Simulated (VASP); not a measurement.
Runs of VASP 6.6.1 on In2Au. Symmetry: Fm-3m, No. 225, cubic system. The conventional cell has a = 6.502 Å, b = 6.502 Å, c = 6.502 Å, α = 90.00°, β = 90.00°, γ = 90.00°. Au (site symmetry m-3m) has 8 In at 2.82 Å as nearest neighbours. In (site symmetry -43m) is surrounded by 4 Au at 2.82 Å. 

```csv
task,level,cell,cutoff (eV),smearing,gap on the mesh (eV),pressure (GPa),relaxed volume (Å³/atom)
relaxation of cell and atoms,AM05,relaxed,600,fermi-dirac 0.05 eV,none,0.0,23.48
single point,PBE,as given,520,gaussian 0.011 eV,none,(a),-
band structure,AM05,as given,520,fermi-dirac 0.05 eV,-,1.5,-
relaxation of cell and atoms,PW91,relaxed,600,fermi-dirac 0.05 eV,none,-0.1,25.20
```

Alike in all rows: potentials or basis VASP PAW PBE potentials, release 64 (Au, In_d); no spin polarisation; k mesh 7 × 7 × 7.

Question: Estimate the missing entries.

Answer: (a) 5.6.

Caveats: the PAW data sets were made with another functional, which shifts forces and pressure a little (some runs); spin-orbit coupling is left out, which moves the levels of the heavy elements (some runs); the volume moved by +10 % from the deposited cell, more than functionals usually miss (some runs).

A k mesh can miss the band edges, and the runs leave out spin-orbit coupling on Au, In.

A gap of «none» marks a metal or a gap under the smearing width.

Wall time of the runs with 3 atoms in the input: PBE single point, 17 s; AM05 band structure, 59 s; PW91 cell relaxation, 79 s; AM05 cell relaxation, 80 s. They ran on one MPI rank of Intel Xeon 6975P-C (Granite Rapids). Launch command: `mpirun -np 1 vasp_std > vasp.out`. This isn't a like-for-like benchmark. The hosts were shared, so the times are rough.
